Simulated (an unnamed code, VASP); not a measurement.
# H2PtO2 in two plane-wave programs

Wanted: the spread between two codes on one cell, functional and k mesh. The cell is taken from a series of runs on this material, whose earlier steps may have relaxed, scaled, displaced or heated it; both programs get it as it stands. Other levels of theory on this material are compared in a session of their own.

Method: plane waves, with VASP 6.6.1 beside it; PBE, spin-orbit coupling, in the unnamed code.

## (1) Starting point

The cell holds 5 atoms: 1 Pt, 2 O and 2 H. Cell: a = 4.145 Å, b = 4.145 Å, c = 17.230 Å, α = 90.0°, β = 90.0°, γ = 44.6°. Vacuum lies along c.

## (2) VASP: single point, PBE, spin-orbit coupling

A single point takes one fixed geometry, so differences don't come from the geometry; what else differs is listed under the comparison.

Lines of VASP's logs that name or quote its potential files are left out.

INCAR

```
SYSTEM = H2PtO2
PREC = Accurate
ENCUT = 520
EDIFF = 1E-06
NELM = 200
ISMEAR = 0
SIGMA = 0.01
LREAL = .FALSE.
ALGO = Normal
GGA = PE
LNONCOLLINEAR = .TRUE.
MAGMOM = 0 0 0 0 0 0 0 0 0 0 0 0 0 0 0
NBANDS = 36
GGA_COMPAT = .FALSE.
LASPH = .TRUE.
LSORBIT = .TRUE.
LMAXMIX = 4
LORBIT = 11
LWAVE = .FALSE.
LCHARG = .FALSE.
ISIF = 2
EFERMI = MIDGAP
KPAR = 2
```

POSCAR

```
H2PtO2
1.0
    4.1072855214      0.5568599847      0.0000000000
    2.5350680492      3.2792251193      0.0000000000
    0.0000000000      0.0000000000     17.2300000000
Pt O H
1 2 2
Direct
    0.3281230034      0.3403363966      0.5000000000
    0.7394335313      0.7516469245      0.5646035385
    0.9168124755      0.9290258687      0.4353964615
    0.6102707642      0.6224841573      0.5622384243
    0.0459752427      0.0581886358      0.4377615757
```

KPOINTS

```
Automatic mesh
0
Gamma
9 9 1
0 0 0
```

Potentials, in the order of the species: Pt, O and H (PBE family, release 64).

On the command line:

```bash
$ mpirun -np 2 vasp_ncl
```

Numbers of over 12 decimals in the logs are rounded to 6 here.

Log:

```text
[banner, memory and clock lines left out]
running    2 mpi-ranks, on    1 nodes
 distrk:  each k-point on    1 cores,    2 groups
 distr:  one band on    1 cores,    1 groups

 POSCAR found type information on POSCAR PtO H
 POSCAR found :  3 types and       5 ions
 LDA part: xc-table for (Slater+PW92), standard interpolation
 POSCAR, INCAR and KPOINTS ok, starting setup
 FFT: planning ... GRIDC
 FFT: planning ... GRID_SOFT
 FFT: planning ... GRID
 WAVECAR not read
 entering main loop
       N       E                     dE             d eps       ncg     rms          rms(c)
DAV:   1     0.197272010742E+03    0.19727E+03   -0.91932E+03  1904   0.103E+03
DAV:   2    -0.440118106029E+00   -0.19771E+03   -0.18140E+03  2512   0.235E+02
DAV:   3    -0.288641037620E+02   -0.28424E+02   -0.27876E+02  2304   0.100E+02
DAV:   4    -0.295756487064E+02   -0.71154E+00   -0.70792E+00  2196   0.176E+01
DAV:   5    -0.295888975908E+02   -0.13249E-01   -0.13245E-01  2092   0.219E+00    0.231E+01
DAV:   6    -0.265713984673E+02    0.30175E+01   -0.14118E+01  1904   0.337E+01    0.121E+01
DAV:   7    -0.263375185374E+02    0.23388E+00   -0.19407E+00  1992   0.159E+01    0.799E+00
DAV:   8    -0.263073314280E+02    0.30187E-01   -0.24995E-01  2120   0.436E+00    0.258E+00
DAV:   9    -0.262921331666E+02    0.15198E-01   -0.34697E-02  2192   0.188E+00    0.474E-01
DAV:  10    -0.262912061218E+02    0.92704E-03   -0.10533E-02  2052   0.816E-01    0.204E-01
DAV:  11    -0.262914648439E+02   -0.25872E-03   -0.83754E-04  2040   0.260E-01    0.967E-02
DAV:  12    -0.262915232584E+02   -0.58415E-04   -0.18095E-04  1948   0.113E-01    0.350E-02
DAV:  13    -0.262915482583E+02   -0.25000E-04   -0.18500E-05  1940   0.373E-02    0.138E-02
DAV:  14    -0.262915899190E+02   -0.41661E-04   -0.82894E-06  1984   0.201E-02    0.461E-03
DAV:  15    -0.262916097732E+02   -0.19854E-04   -0.12897E-06  1744   0.772E-03    0.306E-03
DAV:  16    -0.262916355964E+02   -0.25823E-04   -0.11113E-06  1732   0.519E-03    0.212E-03
DAV:  17    -0.262916741485E+02   -0.38552E-04   -0.31765E-06  1844   0.738E-03    0.177E-03
DAV:  18    -0.262916861294E+02   -0.11981E-04   -0.43054E-07  1512   0.326E-03    0.139E-03
DAV:  19    -0.262916929213E+02   -0.67918E-05   -0.60323E-07  1604   0.290E-03    0.477E-04
DAV:  20    -0.262916953438E+02   -0.24225E-05   -0.63595E-08  1556   0.119E-03    0.366E-04
DAV:  21    -0.262916992841E+02   -0.39403E-05   -0.87131E-08  1384   0.114E-03    0.257E-04
DAV:  22    -0.262917018338E+02   -0.25497E-05   -0.51724E-08  1360   0.935E-04    0.130E-04
DAV:  23    -0.262917030487E+02   -0.12149E-05   -0.25926E-08  1424   0.624E-04    0.119E-04
DAV:  24    -0.262917035557E+02   -0.50694E-06   -0.12418E-08  1412   0.424E-04
   1 F= -.26291704E+02 E0= -.26291704E+02  d E =0.000000E+00  mag=     0.0000    -0.0000     0.0000
```

OUTCAR, selected parts (step 2):

```text
ion  position               nearest neighbor table
   1  0.328  0.340  0.500-   3 2.04   2 2.04   2 2.04   3 2.04
   2  0.739  0.752  0.565-   4 0.99   1 2.04   1 2.04
   3  0.917  0.929  0.435-   5 0.99   1 2.04   1 2.04
   4  0.610  0.622  0.562-   2 0.99
   5  0.046  0.058  0.438-   3 0.99

  LATTYP: Found a base centered orthorhombic cell.
 ALAT       =     3.1437461262
 B/A-ratio  =     2.4399201585
 C/A-ratio  =     5.4807224592

 Subroutine GETGRP returns: Found  4 space group operations
 (whereof  1 operations were pure point group operations)

The static configuration has the point symmetry C_1 .
 The point group associated with its full space group is C_2h.

 Found     25 irreducible k-points:

   k-points           NKPTS =     25   k-points in BZ     NKDIM =     25   number of bands    NBANDS=     36

   dimension x,y,z NGX =    32 NGY =   32 NGZ =  128
   dimension x,y,z NGXF=    64 NGYF=   64 NGZF=  256

   ENCUT  =  520.0 eV  38.22 Ry    6.18 a.u.   7.71  7.71 32.04*2*pi/ulx,y,z

   NELECT =      24.0000    total number of electrons

 k-points in reciprocal lattice and weights: Automatic mesh
   0.00000000  0.00000000  0.00000000       0.012
   0.11111111  0.00000000  0.00000000       0.049
   0.22222222  0.00000000  0.00000000       0.049
   0.33333333 -0.00000000  0.00000000       0.049
   0.44444444  0.00000000  0.00000000       0.049
   0.11111111  0.11111111  0.00000000       0.025
   0.22222222  0.11111111  0.00000000       0.049
   0.33333333  0.11111111  0.00000000       0.049
   0.44444444  0.11111111  0.00000000       0.049
[...]
0.44444444  0.44444444  0.00000000       0.025
  -0.44444444  0.44444444  0.00000000       0.025

 average (electrostatic) potential at core
       1 -77.2608       2 -80.0620       3 -80.0620       4 -43.2527       5 -43.2528

 E-fermi :  -2.7540

 k-point     1 :       0.0000    0.0000    0.0000
  band No.  band energies     occupation
    ...
     20      -5.5443      1.00000
     21      -5.0365      1.00000
     22      -5.0365      1.00000
     23      -3.9495      1.00000
     24      -3.9495      1.00000
     25      -0.6798      0.00000
     26      -0.6798      0.00000
     27      -0.4703      0.00000
     28      -0.4703      0.00000
     29      -0.1443      0.00000
    ...

 k-point     2 :       0.1111    0.0000    0.0000
  band No.  band energies     occupation
    ...
     20      -5.3299      1.00000
     21      -4.8964      1.00000
     22      -4.8964      1.00000
     23      -3.9779      1.00000
     24      -3.9779      1.00000
     25      -1.0234      0.00000
     26      -1.0234      0.00000
     27      -0.3893      0.00000
     28      -0.3893      0.00000
     29       0.3464      0.00000
    ...

 k-point     3 :       0.2222    0.0000    0.0000
  band No.  band energies     occupation
    ...
     20      -5.1489      1.00000
     21      -4.7165      1.00000
     22      -4.7165      1.00000
     23      -4.0619      1.00000
     24      -4.0619      1.00000
     25      -1.4813      0.00000
     26      -1.4813      0.00000
     27       0.0658      0.00000
     28       0.0658      0.00000
     29       1.1611      0.00000
    ...

  Total        0.2354946      0.2784469      0.0823257     -0.0372195     -0.0750712     -0.1299803
  in kB        1.8162087      2.1474701      0.6349216     -0.2870485     -0.5789724     -1.0024491
  external PRESSURE =       1.5328668 kB  Pullay stress =       0.0000000 kB

  energy-cutoff  :      520.00
  volume of cell :      207.74
      direct lattice vectors                 reciprocal lattice vectors
     4.107285521  0.556859985  0.000000000     0.271976060 -0.210256324  0.000000000
     2.535068049  3.279225119  0.000000000    -0.046185480  0.340654665  0.000000000
     0.000000000  0.000000000 17.230000000     0.000000000  0.000000000  0.058038305

 POSITION                                       TOTAL-FORCE (eV/Angst)
 -----------------------------------------------------------------------------------
      2.21047      1.29876      8.61500        -0.000000     -0.000000      0.000000
      4.94254      2.87658      9.72812         0.026558      0.015338      0.062162
      6.12075      3.55702      7.50188        -0.026558     -0.015338     -0.062162
      4.08460      2.38110      9.68737        -0.087345     -0.050443      0.017504
      0.33635      0.21642      7.54263         0.087345      0.050443     -0.017504
 -----------------------------------------------------------------------------------
    total drift:                                0.000010      0.000008     -0.000011

  FREE ENERGIE OF THE ION-ELECTRON SYSTEM (eV)
  ---------------------------------------------------
  free  energy   TOTEN  =       -26.2917035557 eV

  energy  without entropy=      -26.2917035557  energy(sigma->0) =      -26.29170356

 Spin-Orbit-Coupling matrix elements
 Ion:    1  E_soc:     -0.7595727
 Ion:    2  E_soc:      0.0006345
 Ion:    3  E_soc:      0.0006345
 Ion:    4  E_soc:     -0.0000000
 Ion:    5  E_soc:     -0.0000000

 total charge
# of ion       s       p       d       tot
------------------------------------------
    1        0.664   0.524   8.049   9.237
    2        1.562   3.493   0.000   5.055
    3        1.562   3.493   0.000   5.055
    4        0.596   0.116   0.000   0.712
    5        0.596   0.116   0.000   0.712
--------------------------------------------------
tot          4.979   7.742   8.049  20.771

 magnetization (x)
# of ion       s       p       d       tot
------------------------------------------
    1       -0.000  -0.000  -0.000  -0.000
    2       -0.000  -0.000   0.000  -0.000
    3       -0.000  -0.000   0.000  -0.000
    4       -0.000   0.000   0.000  -0.000
    5       -0.000   0.000   0.000  -0.000
--------------------------------------------------
tot         -0.000   0.000  -0.000  -0.000

 magnetization (y)
# of ion       s       p       d       tot
------------------------------------------
    1        0.000   0.000   0.000   0.000
    2        0.000   0.000   0.000   0.000
    3        0.000   0.000   0.000   0.000
    4        0.000  -0.000   0.000   0.000
    5        0.000  -0.000   0.000   0.000
--------------------------------------------------
tot          0.000  -0.000   0.000   0.000

 magnetization (z)
# of ion       s       p       d       tot
------------------------------------------
    1        0.000   0.000   0.000   0.000
    2        0.000   0.000   0.000   0.000
    3        0.000   0.000   0.000   0.000
    4        0.000   0.000   0.000   0.000
    5        0.000   0.000   0.000   0.000
--------------------------------------------------
tot          0.000   0.000   0.000   0.000

[... 3 further parts left out ...]
```

[end of part 1 of 2]

[Lines on the potential files, build, host, timing and source positions are cut from VASP's logs without a mark.]

[Logs are printed without paths, hosts, clocks, repeated set-up lines and the standing remarks that a program may print on its own settings, such as how far it seeks lower states.]

[Hosts, paths, dates, database ids (printed as entryN), source tags and the programs' standing remarks are cut or masked in the printed files.]

[VASP runs that did not converge can be left out without a line of their own.]
